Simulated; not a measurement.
Wires are cut from relaxed bulk ZrN (Fm-3m, 12.13 Å³/atom, gap on the mesh 0.00 eV); atoms and period are relaxed, and energies count from that bulk.

All numbers below come from DFT PBE, scalar-relativistic, plane waves, PAW.

Plane waves to 420 eV, a k mesh through Γ of 1×1×7 on the computed 16-atom cell and Gaussian smearing (0.05 eV); no spin polarisation.

Start ([111] wire, 16 host atoms a period):

```yaml
crystal:
  lattice:
    - [12.80000, 0.00000, 0.00000]
    - [0.00000, 12.50000, 0.00000]
    - [0.00000, 0.00000, 7.95834]
  atoms:
    - { symbol: Zr, position: [0.57327, 0.50000, 0.16667] }
    - { symbol: N, position: [0.42673, 0.50000, 0.00000] }
    - { symbol: Zr, position: [0.42673, 0.50000, 0.50000] }
    - { symbol: N, position: [0.57327, 0.50000, 0.66667] }
    - { symbol: Zr, position: [0.35345, 0.37004, 0.16667] }
    - { symbol: Zr, position: [0.64655, 0.37004, 0.50000] }
    - { symbol: Zr, position: [0.50000, 0.62996, 0.83333] }
    - { symbol: N, position: [0.64655, 0.62996, 0.00000] }
    - { symbol: N, position: [0.50000, 0.37004, 0.33333] }
    - { symbol: N, position: [0.35345, 0.62996, 0.66667] }
    - { symbol: Zr, position: [0.35345, 0.62996, 0.16667] }
    - { symbol: Zr, position: [0.64655, 0.62996, 0.50000] }
    - { symbol: Zr, position: [0.50000, 0.37004, 0.83333] }
    - { symbol: N, position: [0.64655, 0.37004, 0.00000] }
    - { symbol: N, position: [0.50000, 0.62996, 0.33333] }
    - { symbol: N, position: [0.35345, 0.37004, 0.66667] }
```

**Question.** Relax it.

**Answer.** The free energy falls by 569 meV/atom.

| Quantity | Value |
| --- | --- |
| excess energy (eV per host atom) | 1.681 |
| line energy (eV/Å) | 3.328 |
| period (Å) | 8.081 |
| gap on the mesh (eV) | 0.16 |

Relaxed structure:
```
CELL_PARAMETERS angstrom
12.80000 0.00000 0.00000
0.00000 12.50000 0.00000
0.00000 0.00000 8.08075
ATOMIC_POSITIONS crystal
Zr 0.60815 0.50000 0.12797
N 0.44096 0.50000 0.00676
Zr 0.39185 0.50000 0.53870
N 0.55904 0.50000 0.65991
Zr 0.38302 0.38525 0.17947
Zr 0.61698 0.38525 0.48720
Zr 0.50000 0.61962 0.83333
N 0.62357 0.63413 0.99396
N 0.50000 0.38600 0.33333
N 0.37643 0.63413 0.67270
Zr 0.38302 0.61475 0.17947
Zr 0.61698 0.61475 0.48720
Zr 0.50000 0.38038 0.83333
N 0.62357 0.36587 0.99396
N 0.50000 0.61400 0.33333
N 0.37643 0.36587 0.67270
```

The gap is read on a mesh, which can miss the band edges, so it can be too wide.

Gaps under about 0.2 eV rest on few k points and may close between them. Each run keeps its start's symmetry and one magnetic start, so lower states can exist.

The run took 97 s on 4 threads of Arm Neoverse V2, with other jobs on the host, peak memory 2.6 GiB.